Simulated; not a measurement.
Level of theory: DFT PBE, scalar-relativistic, plane waves, PAW. All cells share a 420 eV cutoff and Γ-centred k meshes spaced at most about 0.3 Å⁻¹ (about 0.25 or finer for metals, 2π included). No spin polarisation.

Temperature and zero-point effects are left out.

Question: Order these relaxed structures of B6As by energy, lowest first, with the energy over the lowest of them.
1.

```
B As
1.0
     6.35032    0.00000    0.00000
    -3.17516    5.49954    0.00000
     0.00000    0.00000    4.31703
B As
12 2
Direct
  0.08938 0.91062 0.70367
  0.82124 0.91062 0.70367
  0.08938 0.17876 0.70367
  0.16058 0.32115 0.05790
  0.32115 0.16058 0.94210
  0.16058 0.83942 0.05790
  0.83942 0.67885 0.94210
  0.67885 0.83942 0.05790
  0.83942 0.16058 0.94210
  0.91062 0.82124 0.29633
  0.91062 0.08938 0.29633
  0.17876 0.08938 0.29633
  0.66667 0.33333 0.76221
  0.33333 0.66667 0.23779
```

2.

```
B As
1.0
     3.07680    1.77639    3.97388
    -3.07680    1.77639    3.97388
     0.00000   -3.55279    3.97388
B As
12 2
Cartesian
  0.0000 -1.0994 1.4120
  -0.9521 0.5497 1.4120
  1.6924 -0.9771 7.6150
  0.0000 1.9542 7.6150
  -1.6924 -0.9771 7.6150
  1.6924 0.9771 4.3066
  -1.6924 0.9771 4.3066
  0.0000 -1.9542 4.3066
  0.9521 -0.5497 10.5096
  0.0000 1.0994 10.5096
  -0.9521 -0.5497 10.5096
  0.9521 0.5497 1.4120
  0.0000 0.0000 7.1636
  0.0000 0.0000 4.7580
```

Answer: 2 (0 meV/atom), 1 (537 meV/atom). Forms: cell 2 R-3m; cell 1 P-3m1. Counting B atoms around As (those within 1.25 times the shortest such distance or 1.15 times the sum of covalent radii): cell 2 has As 3; cell 1 has As 3. Cell 2 holds B–B bonds in all directions (shortest 1.73 Å) and As–As pairs (shortest 2.41 Å); cell 1 holds B–B units of three or more atoms (shortest 1.70 Å). Origin: cell 1, invented; cell 2, reached from a Materials Project cell, among other starts.

Cells relaxed within their symmetry can be saddle points. Some structure types and database cells were kept out of the candidates from the start, so a known form may be missing.
